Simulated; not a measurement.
**CaHg: relaxation of cell and atoms with PBE**

Crystal: CaHg.

```
Hg Ca
1.0
     3.75465    0.00000    0.00000
     0.00000    3.75465    0.00000
     0.00000    0.00000    3.75465
Hg Ca
1 1
Cartesian
  1.8773 1.8773 1.8773
  0.0000 0.0000 0.0000
```

The cell comes from a database or a generator and needn't be the stable form of this composition.

```
Program             : unnamed code
Task                : relaxation of cell and atoms
Functional          : PBE
Potentials or basis : built-in PAW
Cutoff              : 420 eV (not typed: the program's choice for these potentials)
k mesh              : 7 × 7 × 7
Occupations         : fermi-dirac, width 0.05 eV
Spin                : no spin polarisation
```

```json
{
  "Relaxed volume": "27.42 Å³/atom",
  "Relaxed cell": "a = 3.799 Å, b = 3.799 Å, c = 3.799 Å, α = 90.00°, β = 90.00°, γ = 90.00°",
  "Space group after relaxing (to 0.05 Å)": "Pm-3m (No. 221)",
  "Energy gained by relaxing": "4.1 meV/atom",
  "Ionic steps": "4",
  "Pressure after relaxing": "0.0 GPa",
  "Band gap on the k mesh": "none (metal or under the smearing width)"
}
```

Step by step:
```csv
step,energy change (eV),largest force (eV/Å),volume (Å³)
1,0.0000,0.0000,52.93
2,-0.0079,0.0000,54.71
3,-0.0079,0.0000,54.84
4,-0.0082,0.0000,54.84
```

Final structure:
```
Hg Ca
1.0
     3.79925    0.00000    0.00000
     0.00000    3.79925    0.00000
     0.00000    0.00000    3.79925
Hg Ca
1 1
Direct
  0.50000 0.50000 0.50000
  0.00000 0.00000 0.00000
```

Levels at points of the mesh, in eV from the Fermi level:
| k point | band 13 | band 14 | band 15 | band 16 | band 17 | band 18 |
| --- | --- | --- | --- | --- | --- | --- |
| (0.00, 0.00, 0.00) | -6.82 | -6.82 | 1.86 | 1.86 | 4.40 | 4.40 |

Wall time 2.9 s on 2 threads of Arm Neoverse V2, with other jobs on the host, peak memory 0.31 GiB.

Caveat: the plane-wave basis is chosen anew once the cell has moved, so the energies of steps on either side of that aren't comparable. Spin-orbit coupling is left out, which matters for the levels of Hg.
